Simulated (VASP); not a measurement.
# AlAu (P4mm) in VASP: a series of runs

The runs below take AlAu through single point, with LDA.

Everything below comes from runs of VASP 6.6.1. Logs are shortened: lines on timing, memory, paths and dates and some standing lists are left out, and cuts for length are marked.

**1. The cell of the first run**

The structure is tetragonal, space group P4mm (No. 99). Conventional cell: a = 3.224 Å, b = 3.224 Å, c = 3.224 Å, α = 90.00°, β = 90.00°, γ = 90.00°. Al (site symmetry 4mm) is surrounded by 8 Au at 2.71 to 2.88 Å. Au (site symmetry 4mm) has 8 Al at 2.71 to 2.88 Å as nearest neighbours.

The cell comes from a database or a generator and needn't be the stable form of this composition.

**2. Single point, LDA (atom 2 (Au) moved by (-0.150, +0.000) A along y and z)**

Contents of INCAR:

```
SYSTEM = AlAu
PREC     = Accurate       ! precision mode
ENCUT    = 520            ! plane-wave cutoff, eV
EDIFF    = 1E-7           ! SCF threshold, eV
ISMEAR   = 0              ! smearing method
SIGMA    = 0.15           ! smearing width, eV
LREAL    = .FALSE.        ! projectors in reciprocal space
LASPH    = .TRUE.         ! aspherical terms in the spheres
NELM     = 100            ! most SCF steps
ALGO     = Fast           ! electronic algorithm
ISIF     = 2              ! what is computed and relaxed
LWAVE    = .FALSE.        ! write WAVECAR
LCHARG   = .TRUE.         ! write CHGCAR
LELF     = .TRUE.         ! ELF
LVHAR    = .TRUE.       
NBANDS   = 14             ! bands
```

Contents of KPOINTS:

```
Automatic mesh
0
G
  14 14 14
  0 0 0
```

Contents of POSCAR:

```
AlAu
1.0
    3.2239420000      0.0000000000      0.0000000000
    0.0000000000      3.2239420000      0.0000000000
    0.0000000000      0.0000000000      3.2239420000
Al Au
1 1
Direct
    0.0000000000      0.0000000000      0.0000000000
    0.5000000000      0.4534731084      0.5000000000
```

Potentials or basis: VASP PAW LDA potentials, release 64 (Al, Au).

Launch:

```sh
cat potpaw_LDA.64/Al/POTCAR potpaw_LDA.64/Au/POTCAR > POTCAR
mpirun -np 1 vasp_std > vasp.out
```

OUTCAR:

```text
SYSTEM = AlAu
   PREC = Accurate
   ENCUT = 520
   EDIFF = 1E-7
   ISMEAR = 0
   LREAL = .FALSE.
   LASPH = .TRUE.
   NELM = 100
   ISIF = 2

 ion  position               nearest neighbor table
   1  0.000  0.000  0.000-   2 2.71   2 2.71   2 2.71   2 2.71   2 2.88   2 2.88   2 2.88   2 2.88

   2  0.500  0.453  0.500-   1 2.71   1 2.71   1 2.71   1 2.71   1 2.88   1 2.88   1 2.88   1 2.88

  LATTYP: Found a simple cubic cell.
 ALAT       =     3.2239420000

  Lattice vectors:

 A1 = (   3.2239420000,   0.0000000000,   0.0000000000)
 A2 = (   0.0000000000,   3.2239420000,   0.0000000000)
 A3 = (   0.0000000000,   0.0000000000,   3.2239420000)

Analysis of symmetry for initial positions (statically):
=====================================================================
 Subroutine PRICEL returns:
 Original cell was already a primitive cell.

 Routine SETGRP: Setting up the symmetry group for a
 simple cubic supercell.

 Subroutine GETGRP returns: Found  8 space group operations
 (whereof  8 operations were pure point group operations)
 out of a pool of 48 trial point group operations.

The static configuration has the point symmetry C_4v.

Analysis of symmetry for dynamics (positions and initial velocities):
=====================================================================
 Subroutine PRICEL returns:
 Original cell was already a primitive cell.

 Routine SETGRP: Setting up the symmetry group for a
 simple cubic supercell.

 Subroutine GETGRP returns: Found  8 space group operations
 (whereof  8 operations were pure point group operations)
 out of a pool of 48 trial point group operations.

The dynamic configuration has the point symmetry C_4v.

 Subroutine INISYM returns: Found  8 space group operations
 (whereof  8 operations are pure point group operations),
 and found     1 'primitive' translations

----------------------------------------------------------------------------------------

                                     Primitive cell

  volume of cell :      33.5090

  direct lattice vectors                    reciprocal lattice vectors
     3.223942000  0.000000000  0.000000000     0.310179277  0.000000000  0.000000000
     0.000000000  3.223942000  0.000000000     0.000000000  0.310179277  0.000000000
     0.000000000  0.000000000  3.223942000     0.000000000  0.000000000  0.310179277

  length of vectors
     3.223942000  3.223942000  3.223942000     0.310179277  0.310179277  0.310179277

  position of ions in fractional coordinates (direct lattice)
     0.000000000  0.000000000  0.000000000
     0.500000000  0.453473108  0.500000000

  ion indices of the primitive-cell ions
   primitive index   ion index
                 1           1
                 2           2

----------------------------------------------------------------------------------------

 KPOINTS: Automatic mesh

Automatic generation of k-mesh.
 Grid dimensions read from file:
 generate k-points for:   14   14   14

 Generating k-lattice:

  Cartesian coordinates                     Fractional coordinates (reciprocal lattice)
     0.022155663  0.000000000  0.000000000     0.071428571  0.000000000  0.000000000
     0.000000000  0.022155663  0.000000000     0.000000000  0.071428571  0.000000000
     0.000000000  0.000000000  0.022155663     0.000000000  0.000000000  0.071428571

  Length of vectors
     0.022155663  0.022155663  0.022155663

  Shift w.r.t. Gamma in fractional coordinates (k-lattice)
     0.000000000  0.000000000  0.000000000

 Subroutine IBZKPT returns following result:
 ===========================================

 Found    288 irreducible k-points:

 Following reciprocal coordinates:
            Coordinates               Weight
  0.000000  0.000000  0.000000      1.000000
  0.071429  0.000000  0.000000      4.000000
  0.000000  0.071429  0.000000      2.000000
  0.142857  0.000000  0.000000      4.000000
  0.000000  0.142857  0.000000      2.000000
  0.214286  0.000000  0.000000      4.000000
[... 16 lines left out ...]
  0.071429  0.000000  0.214286      8.000000
  0.285714  0.071429  0.000000      8.000000
 [... further k-points ...]
   k-points           NKPTS =    288   k-points in BZ     NKDIM =    288   number of bands    NBANDS=     14
   number of dos      NEDOS =    301   number of ions     NIONS =      2
   total plane-waves  NPLWV =  13824
   dimension x,y,z NGX =    24 NGY =   24 NGZ =   24
   dimension x,y,z NGXF=    48 NGYF=   48 NGZF=   48
   ions per type =               1   1
   NGX,Y,Z   is equivalent  to a cutoff of  12.38, 12.38, 12.38 a.u.
   NGXF,Y,Z  is equivalent  to a cutoff of  24.75, 24.75, 24.75 a.u.
 SYSTEM =  AlAu
   PREC   = accura    normal or accurate (medium, high low for compatibility)
   ISTART =      0    job   : 0-new  1-cont  2-samecut
   ICHARG =      2    charge: 1-file 2-atom 10-const
   ISPIN  =      1    spin polarized calculation?
   LNONCOLLINEAR =      F non collinear calculations
   LSORBIT =      F    spin-orbit coupling
   LASPH  =      T    aspherical Exc in radial PAW
   ENCUT  =  520.0 eV  38.22 Ry    6.18 a.u.   5.99  5.99  5.99*2*pi/ulx,y,z
   NELM   =    100;   NELMIN=  2; NELMDL= -5     # of ELM steps
   EDIFF  = 0.1E-06   stopping-criterion for ELM
   LREAL  =      F    real-space projection
   EDIFFG = 0.1E-05   stopping-criterion for IOM
   NSW    =      0    number of steps for IOM
   IBRION =     -1    ionic relax: 0-MD 1-quasi-New 2-CG
   NFREE  =      0    steps in history (QN), initial steepest desc. (CG)
   ISIF   =      2    stress and relaxation
   ISYM   =      2    0-nonsym 1-usesym 2-fastsym
   POTIM  = 0.5000    time-step for ionic-motion
   TEBEG  =    0.0;   TEEND  =   0.0 temperature during run
   PSTRESS=    0.0 pullay stress
   NELECT =      14.0000    total number of electrons
   NUPDOWN=      -1.0000    fix difference up-down
   EMIN   =  10.00;   EMAX   =-10.00  energy-range for DOS
   EFERMI =   0.00;   METHOD = LEGACY
   ISMEAR =     0;   SIGMA  =   0.15  broadening in eV -4-tet -1-fermi 0-gaus
   EFERMI_NEDOS =   21; number of points for ismear=-14 and -15
   IALGO  =     68    algorithm
   IMIX   =      4    mixing-type and parameters
     AMIX     =   0.40;   BMIX     =  1.00
     AMIX_MAG =   1.60;   BMIX_MAG =  1.00
  volume/ion in A,a.u.               =      16.75       113.06
  Fermi-wavevector in a.u.,A,eV,Ry     =   1.223856  2.312752 20.379123  1.497823
  Thomas-Fermi vector in A             =   2.358952
   LORBIT       =      0    0 simple, 1 ext, 2 COOP (PROOUT), +10 PAW based schemes
   GGA     = CA    functional components
   LHFCALC =     F    Hartree Fock is set to
   AEXX    =    0.0000 exact exchange contribution
   IVDW    =     0    specifies the selected vdW correction
   LEPSILON=     F    determine dielectric tensor
   LRPA    =     F    only Hartree local field effects (RPA)
 non-spin polarized calculation
 RMM-DIIS sequential band-by-band and
 Gauss-broadening in eV      SIGMA  =   0.15
  energy-cutoff  :      520.00
  volume of cell :       33.51
 maximum number of plane-waves:       922
 NGX is ok and might be reduce to    24
   NGX = 11   NGY = 11   NGZ = 11

 number of electron      14.0000001 magnetization

 Free energy of the ion-electron system (eV)
  ---------------------------------------------------
  ext. energy  EPLUGINS =         0.00000000
  ---------------------------------------------------
  free energy    TOTEN  =        -9.15930562 eV

  energy without entropy =       -9.14977648  energy(sigma->0) =       -9.15454105

 E-fermi :   9.3592     XC(G=0): -11.6882

 val. band max:        9.3540396314   @ k =   0.3571   0.0000   0.4286
 cond. band min:       9.3676288712   @ k =   0.0714   0.2143   0.1429
 fundamental gap:      0.0135892398
 Fermi energy:         9.3591523402

 k-point     1 :       0.0000    0.0000    0.0000
  band No.  band energies     occupation
      1      -1.9372      2.00000
      2       2.7425      2.00000
      3       2.7542      2.00000
      4       4.6067      2.00000
      5       4.6270      2.00000
      6       4.6270      2.00000
      7      12.1784      0.00000
      8      12.1784      0.00000
      9      12.2298      0.00000
     10      15.8400      0.00000
     11      16.8144      0.00000
     12      16.8769      0.00000
     13      25.3853      0.00000
     14      25.3870      0.00000

 k-point     2 :       0.0714    0.0000    0.0000
  band No.  band energies     occupation
      1      -1.8538      2.00000
      2       2.7653      2.00000
      3       2.7803      2.00000
      4       4.5532      2.00000
      5       4.5760      2.00000
      6       4.6338      2.00000
      7      11.4886      0.00000
      8      12.3085      0.00000
      9      12.3800      0.00000
     10      16.1111      0.00000
     11      16.7456      0.00000
     12      17.4096      0.00000
     13      24.7508      0.00000
     14      24.8772      0.00000

 k-point     3 :       0.0000    0.0714    0.0000
  band No.  band energies     occupation
      1      -1.8545      2.00000
      2       2.7584      2.00000
      3       2.7872      2.00000
      4       4.5757      2.00000
      5       4.5757      2.00000
      6       4.6121      2.00000
      7      11.5407      0.00000
      8      12.3066      0.00000
      9      12.3066      0.00000
     10      16.1696      0.00000
     11      16.7910      0.00000
     12      17.3283      0.00000
     13      24.7266      0.00000
     14      24.7269      0.00000

 k-point     4 :       0.1429    0.0000    0.0000
  band No.  band energies     occupation
      1      -1.6063      2.00000
      2       2.8122      2.00000
      3       2.8655      2.00000
      4       4.4129      2.00000
      5       4.4390      2.00000
      6       4.6491      2.00000
      7      10.1842      0.00000
      8      12.6827      0.00000
      9      12.7504      0.00000
     10      16.3346      0.00000
     11      16.5231      0.00000
     12      18.9279      0.00000
     13      23.4729      0.00000
     14      23.4961      0.00000

 k-point     5 :       0.0000    0.1429    0.0000
  band No.  band energies     occupation
      1      -1.6093      2.00000
      2       2.8033      2.00000
      3       2.8749      2.00000
      4       4.4377      2.00000
      5       4.4377      2.00000
      6       4.6274      2.00000
      7      10.2193      0.00000
      8      12.6755      0.00000
      9      12.6755      0.00000
     10      16.4300      0.00000
     11      16.5541      0.00000
[... 276 lines left out ...]
 k-point    22 :       0.0000    0.2143    0.0714
  band No.  band energies     occupation
      1      -1.1307      2.00000
      2       2.8948      2.00000
      3       3.0072      2.00000
      4       4.1904      2.00000
      5       4.2575      2.00000
      6       4.6028      2.00000
      7       8.9655      1.99979
      8      12.4902      0.00000
      9      13.3673      0.00000
     10      16.3297      0.00000
     11      17.3835      0.00000
     12      20.5681      0.00000
     13      21.4249      0.00000
     14      21.9776      0.00000

 k-point    23 :       0.0714    0.0000    0.2143
  band No.  band energies     occupation
      1      -1.1236      2.00000
      2       2.9065      2.00000
      3       2.9930      2.00000
      4       4.1618      2.00000
      5       4.2618      2.00000
      6       4.6245      2.00000
      7       8.9395      1.99992
      8      12.4904      0.00000
      9      13.4528      0.00000
     10      16.2224      0.00000
     11      17.3615      0.00000
     12      20.7596      0.00000
     13      21.2766      0.00000
     14      22.0983      0.00000

 k-point    24 :       0.2857    0.0714    0.0000
  band No.  band energies     occupation
      1      -0.5865      2.00000
      2       2.9629      2.00000
      3       3.0417      2.00000
      4       4.0280      2.00000
      5       4.0379      2.00000
      6       4.6501      2.00000
      7       7.7248      2.00000
      8      13.1689      0.00000
      9      14.1160      0.00000
     10      16.0261      0.00000
     11      17.5363      0.00000
     12      19.9928      0.00000
     13      20.6544      0.00000
     14      22.1464      0.00000

 [... further k-points ...]

------------------------ aborting loop because EDIFF is reached ----------------------------------------

  FORCE on cell =-STRESS in cart. coord.  units (eV):
  Direction    XX          YY          ZZ          XY          YZ          ZX
  --------------------------------------------------------------------------------------
  -------------------------------------------------------------------------------------
  Total       -1.3713465     -1.4913434     -1.3713465      0.0000000      0.0000000      0.0000000
  in kB      -65.5686305    -71.3060851    -65.5686305      0.0000000      0.0000000      0.0000000
  external PRESSURE =     -67.4811153 kB  Pullay stress =       0.0000000 kB

 VOLUME and BASIS-vectors are now :
 -----------------------------------------------------------------------------
  energy-cutoff  :      520.00
  volume of cell :       33.51
      direct lattice vectors                 reciprocal lattice vectors
     3.223942000  0.000000000  0.000000000     0.310179277  0.000000000  0.000000000
     0.000000000  3.223942000  0.000000000     0.000000000  0.310179277  0.000000000
     0.000000000  0.000000000  3.223942000     0.000000000  0.000000000  0.310179277

 POSITION                                       TOTAL-FORCE (eV/Angst)
 -----------------------------------------------------------------------------------
      0.00000      0.00000      0.00000        -0.000000     -0.186837      0.000000
      1.61197      1.46197      1.61197         0.000000      0.186837     -0.000000
 -----------------------------------------------------------------------------------
    total drift:                                0.000000      0.000180      0.000001

  FREE ENERGIE OF THE ION-ELECTRON SYSTEM (eV)
  ---------------------------------------------------
  free  energy   TOTEN  =        -9.1593056225 eV

  energy  without entropy=       -9.1497764797  energy(sigma->0) =       -9.15454105
```

It took 50 s on 1 thread of AMD EPYC 9R45 (Zen 5), shared host; peak memory 0.21 GiB.

What came out:

| Item | Value |
| --- | --- |
| Free energy | -9.1593 eV |
| Pressure | -6.7 GPa |
| Largest force | 0.187 eV/Å |
| Band gap on the k mesh | none (metal or under the smearing width) |

Forces on the atoms (eV/Å):
```
Al   0.000 -0.187  0.000
Au   0.000  0.187  0.000
```

Stress tensor (GPa, compression positive):
```
-6.56  0.00  0.00
 0.00 -7.13  0.00
 0.00  0.00 -6.56
```

**3. Single point, LDA (atom 2 (Au) moved by (-0.150, -0.150) A along y and z)**

Contents of INCAR:

```
  PREC = Accurate
  ENCUT = 520
  EDIFF = 1E-6
  ISMEAR = 0
  SIGMA = 0.15
  LREAL = F
  LASPH = T
  NELM = 100
  ALGO = Fast
  ISIF = 2
  LWAVE = F
  LCHARG = F
  NBANDS = 14
```

Contents of KPOINTS:

```
Automatic mesh
0
Gamma
  14 14 14
```

Changes to POSCAR since step 2:

```diff
@@ -9,2 +9,2 @@
     0.0000000000      0.0000000000      0.0000000000
-    0.5000000000      0.4534731084      0.5000000000
+    0.5000000000      0.4534731084      0.4534731084
```

Potentials or basis: VASP PAW LDA potentials, release 64 (Al, Au).

Launch:

```sh
cat potpaw_LDA.64/Al/POTCAR potpaw_LDA.64/Au/POTCAR > POTCAR
mpirun -np 1 vasp_std > vasp.out
```

OUTCAR:

```text
PREC = Accurate
   ENCUT = 520
   EDIFF = 1E-6
   ISMEAR = 0
   LREAL = F
   LASPH = T
   NELM = 100
   ISIF = 2

 ion  position               nearest neighbor table
   1  0.000  0.000  0.000-   2 2.62   2 2.62   2 2.80   2 2.80   2 2.80   2 2.80   2 2.97   2 2.97

   2  0.500  0.453  0.453-   1 2.62   1 2.62   1 2.80   1 2.80   1 2.80   1 2.80   1 2.97   1 2.97

  LATTYP: Found a simple cubic cell.
 ALAT       =     3.2239420000

[... 596 lines left out ...]

 [... further k-points ...]

------------------------ aborting loop because EDIFF is reached ----------------------------------------

  FORCE on cell =-STRESS in cart. coord.  units (eV):
  Direction    XX          YY          ZZ          XY          YZ          ZX
  --------------------------------------------------------------------------------------
  -------------------------------------------------------------------------------------
  Total       -1.1564637     -1.2899046     -1.2899046      0.0000000      0.3639860      0.0000000
  in kB      -55.2943699    -61.6746252    -61.6746252      0.0000000     17.4033783      0.0000000
  external PRESSURE =     -59.5478734 kB  Pullay stress =       0.0000000 kB

 VOLUME and BASIS-vectors are now :
 -----------------------------------------------------------------------------
  energy-cutoff  :      520.00
  volume of cell :       33.51
      direct lattice vectors                 reciprocal lattice vectors
     3.223942000  0.000000000  0.000000000     0.310179277  0.000000000  0.000000000
     0.000000000  3.223942000  0.000000000     0.000000000  0.310179277  0.000000000
     0.000000000  0.000000000  3.223942000     0.000000000  0.000000000  0.310179277

 POSITION                                       TOTAL-FORCE (eV/Angst)
 -----------------------------------------------------------------------------------
      0.00000      0.00000      0.00000         0.000000     -0.233010     -0.233010
      1.61197      1.46197      1.46197         0.000000      0.233010      0.233010
 -----------------------------------------------------------------------------------
    total drift:                                0.000000      0.000315      0.000316

  FREE ENERGIE OF THE ION-ELECTRON SYSTEM (eV)
  ---------------------------------------------------
  free  energy   TOTEN  =        -9.1421488066 eV

  energy  without entropy=       -9.1325232468  energy(sigma->0) =       -9.13733603
```

OSZICAR:

```text
N       E                     dE             d eps       ncg     rms          rms(c)
DAV:   1     0.518538487563E+02    0.51854E+02   -0.63181E+03 12992   0.870E+02
DAV:   2    -0.880801134068E+01   -0.60662E+02   -0.55573E+02 15546   0.177E+02
DAV:   3    -0.997720686009E+01   -0.11692E+01   -0.11656E+01 15786   0.232E+01
DAV:   4    -0.998250730816E+01   -0.53004E-02   -0.53002E-02 15426   0.196E+00
DAV:   5    -0.998255762324E+01   -0.50315E-04   -0.50315E-04 15918   0.191E-01    0.833E+00
RMM:   6    -0.920883463541E+01    0.77372E+00   -0.19856E+00 12780   0.970E+00    0.491E+00
RMM:   7    -0.916170287538E+01    0.47132E-01   -0.49514E-02 13129   0.172E+00    0.275E+00
RMM:   8    -0.914239286552E+01    0.19310E-01   -0.17420E-02 13166   0.908E-01    0.304E-01
RMM:   9    -0.914219205934E+01    0.20081E-03   -0.22996E-03 14096   0.345E-01    0.116E-01
RMM:  10    -0.914214516489E+01    0.46894E-04   -0.38136E-04 14310   0.152E-01    0.490E-02
RMM:  11    -0.914214920342E+01   -0.40385E-05   -0.60092E-05 14430   0.549E-02    0.288E-02
RMM:  12    -0.914214856956E+01    0.63387E-06   -0.11931E-05 14247   0.226E-02    0.345E-03
RMM:  13    -0.914214880664E+01   -0.23709E-06   -0.29203E-06 11495   0.106E-02
   1 F= -.91421488E+01 E0= -.91373360E+01  d E =-.962556E-02
```

It took 70 s on 1 thread of AMD EPYC 9R45 (Zen 5), shared host; peak memory 0.28 GiB.

Results:

```
Free energy            : -9.1421 eV
Pressure               : -6.0 GPa
Largest force          : 0.330 eV/Å
Band gap on the k mesh : none (metal or under the smearing width)
```

Forces on the atoms (eV/Å):
```
Al   0.000 -0.233 -0.233
Au   0.000  0.233  0.233
```

Spin-orbit coupling is left out, which matters for the levels of Au.

(Part 1 of 2 ends here.)
